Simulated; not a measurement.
**ScAl2: what a set of calculations says**

Plane-wave DFT with scalar-relativistic PAW potentials. The crystal relaxes under PBE to Fd-3m with a = 7.587 Å, 18.19 Å³/atom. No spin polarisation. Whether it is the stable form of this composition wasn't checked.

```xyz
6
Lattice="0.0000 3.7933 3.7933 3.7933 0.0000 3.7933 3.7933 3.7933 0.0000" Properties=species:S:1:pos:R:3 pbc="T T T"
Sc    3.7933    3.7933    3.7933
Sc    5.6899    5.6899    5.6899
Al    0.9483    0.9483    0.9483
Al    0.9483    2.8450    2.8450
Al    2.8450    0.9483    2.8450
Al    2.8450    2.8450    0.9483
```

Each line comes from a run of its own, at the level named and at that level's relaxed cell.

- Compression. r2SCAN: B0 = 95 GPa, B' = 4.0.
- Elasticity. PBE: B = 87, G = 69, E = 164 GPa, ν = 0.19 (Hill).
- Under pressure. r2SCAN: at 90 GPa the volume is 65.6 % of its rest value, relaxed within the start's symmetry (group found there: Fd-3m).

All values are for 0 K without zero-point motion.

Time and hardware: 17 of the runs behind this (inputs of 6 atoms) took 9.8 to 56 s of wall time each (median 19 s), on 1 to 2 threads of various Arm Neoverse and Intel Xeon processors. The hosts were shared, and the program was a development build.
